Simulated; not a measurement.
The system is MgTe.

```
CELL_PARAMETERS angstrom
0.00000 2.97240 2.97240
2.97240 0.00000 2.97240
2.97240 2.97240 0.00000
ATOMIC_POSITIONS crystal
Te 0.50000 0.50000 0.50000
Mg 0.00000 0.00000 0.00000
```

The cell comes from a database or a generator and needn't be the stable form of this composition.

* Program: an electronic-structure code
* Task: relaxation of cell and atoms
* Functional: revPBE
* Potentials or basis: built-in PAW
* Cutoff: 420 eV (not typed: the program's choice for these potentials)
* k mesh: 8 × 8 × 8
* Occupations: fermi-dirac, width 0.05 eV
* Spin: no spin polarisation

At the start: volume 26.26 Å³/atom.

Q: Where does the relaxation end?

A: It ends after 4 steps and the volume is 27.32 Å³/atom (+4.0 %); space group Fm-3m (No. 225, to 0.05 Å).

The path:
```tsv
step	energy change (eV)	largest force (eV/Å)	volume (Å³)
1	0.0000	0.0000	52.52
2	-0.0103	0.0000	55.22
3	-0.0113	0.0000	54.64
4	-0.0115	0.0000	54.64
```

Final structure:
```cif
data_structure
_symmetry_space_group_name_H-M 'P 1'
_symmetry_Int_Tables_number 1
_cell_length_a 4.2593
_cell_length_b 4.2593
_cell_length_c 4.2593
_cell_angle_alpha 60.000
_cell_angle_beta 60.000
_cell_angle_gamma 60.000
_cell_volume 54.64
loop_
_atom_site_label
_atom_site_type_symbol
_atom_site_fract_x
_atom_site_fract_y
_atom_site_fract_z
_atom_site_occupancy
Te1 Te 0.50000 0.50000 0.50000 1
Mg1 Mg 0.00000 0.00000 0.00000 1
```

Caveat: the plane-wave basis is chosen anew once the cell has moved, so the energies of steps on either side of that aren't comparable; the PAW data sets come from PBE, with cores solved anew for the run's functional, which leaves a small shift of forces and pressure.

Cost: the revPBE cell relaxation behind this (2 atoms in its input) took 3.4 s of wall time on 2 threads of Arm Neoverse V2, with a peak memory of 0.31 GiB. The command was `dft run input.yaml --threads 2 --pin off --max-ram 5632MiB --backend cpu --events-out ev --progress --plain --runs-dir out`. The host was shared with other jobs. The program was a development build.
